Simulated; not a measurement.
## Random displacements in GaN

These are results of an electronic-structure code, DFT PBE, scalar-relativistic, plane waves, PAW, not measurements. Cutoff 420 eV, Γ-centred 6×6×6 k-points, Gaussian smearing of 0.05 eV. No spin polarisation. Energies are free energies at this smearing, counted from the undisturbed cell; pressure is positive in compression.

Zero of the scan (as given, not relaxed at this level; this zinc-blende form isn't the usual structure):

```
Ga N
1.0
     4.50700    0.00000    0.00000
     0.00000   -4.50700    0.00000
     0.00000    0.00000   -4.50700
Ga N
4 4
Cartesian
  0.0000 -2.2535 -2.2535
  2.2535 0.0000 -2.2535
  2.2535 -2.2535 0.0000
  0.0000 0.0000 0.0000
  3.3803 -3.3803 -3.3803
  1.1268 -1.1268 -3.3803
  1.1268 -3.3803 -1.1268
  3.3803 -1.1268 -1.1268
```

The atoms are displaced (Å, in the unstrained cell):

| atom | ux | uy | uz |
| --- | --- | --- | --- |
| Ga1 | 0.060 | 0.083 | 0.003 |
| Ga2 | 0.002 | 0.109 | -0.025 |
| Ga3 | -0.072 | 0.030 | -0.047 |
| Ga4 | -0.037 | -0.063 | 0.005 |
| N5 | -0.104 | -0.071 | 0.122 |
| N6 | 0.018 | -0.074 | 0.007 |
| N7 | 0.123 | -0.029 | -0.002 |
| N8 | 0.009 | 0.015 | -0.063 |

Strain (Voigt, engineering shear): (0.0191, -0.0255, -0.0417, -0.0052, 0.0478, 0.0220).

Problem. What are the energy change, the stress and the forces?

Solution. ΔE = 276.1 meV/atom; stress (xx, yy, zz, yz, xz, xy; compression positive) (19.98, 24.12, 28.65, 1.83, -21.45, -0.62) GPa; gap on the mesh 1.77 eV.
| atom | Fx (eV/Å) | Fy | Fz |
| --- | --- | --- | --- |
| Ga1 | -1.21 | -3.04 | 0.45 |
| Ga2 | -1.54 | -5.57 | 1.12 |
| Ga3 | 2.78 | -1.07 | -0.09 |
| Ga4 | 0.17 | 1.06 | 0.21 |
| N5 | 5.07 | 4.27 | -4.72 |
| N6 | -0.24 | 2.90 | -0.14 |
| N7 | -4.34 | 1.23 | 1.83 |
| N8 | -0.68 | 0.23 | 1.34 |

Cost: 1 run of about 0.71 core-minutes, on Arm Neoverse V1 (shared hosts).